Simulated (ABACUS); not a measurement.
HgS: equation of state with PBE

The system is HgS.

```
Hg S
1.0
     0.00000    2.92585    2.92585
     2.92585    0.00000    2.92585
     2.92585    2.92585    0.00000
Hg S
1 1
Direct
  0.00000 0.00000 0.00000
  0.75000 0.75000 0.75000
```

Measurements of this composition are mostly on another form, of space group No. 152.

| Quantity | Value |
| --- | --- |
| Program | ABACUS 3.10.1 |
| Task | equation of state |
| Functional | PBE |
| Potentials or basis | PseudoDojo NC SR 0.4.1 PBE standard |
| Cutoff | 1361 eV |
| Density cutoff | 5442 eV |
| Basis | DZP LCAO (the cutoffs set its grid) |
| k mesh | 8 × 8 × 8 |
| Occupations | fermi-dirac, width 0.05 eV |
| Spin | no spin polarisation |
| Orbital files | Hg Hg_confined-atom_7au_3s2p2d1f.orb, S S_confined-atom_7au_2s2p1d.orb |
| Radial cutoff of the potentials (pseudo_rcut) | 10 bohr |
| SCF threshold on the density | 1e-07 |
| Max SCF steps | 100 |
| Eigensolver | genelpa |
| Mixing | broyden |
| Mixing share | 0.7 |
| Symmetry key | 1 |
| Bands | 17 |

```yaml
Equilibrium_volume: "27.14 Å³/atom (rough: see the caveat)"
Bulk_modulus: 51 GPa (rough)
```

Energy against volume, from the lowest point:
| volume (Å³/atom) | energy (meV/atom) |
| --- | --- |
| 23.544 | 97.84 |
| 24.045 | 68.91 |
| 24.546 | 45.80 |
| 25.047 | 27.86 |
| 25.548 | 14.57 |
| 26.049 | 5.40 |
| 26.550 | 0.00 |

All runs of the series together: 28 s on 4 threads of AMD EPYC 9B14 (Zen 4) (shared host).

Caveat: the atomic orbitals were generated for these runs and aren't a published set; the minimum lies near or beyond the end of the volumes run; the basis of atomic orbitals isn't converged, which shifts pressures, moduli and gaps. Spin-orbit coupling is left out, which matters for the levels of Hg.
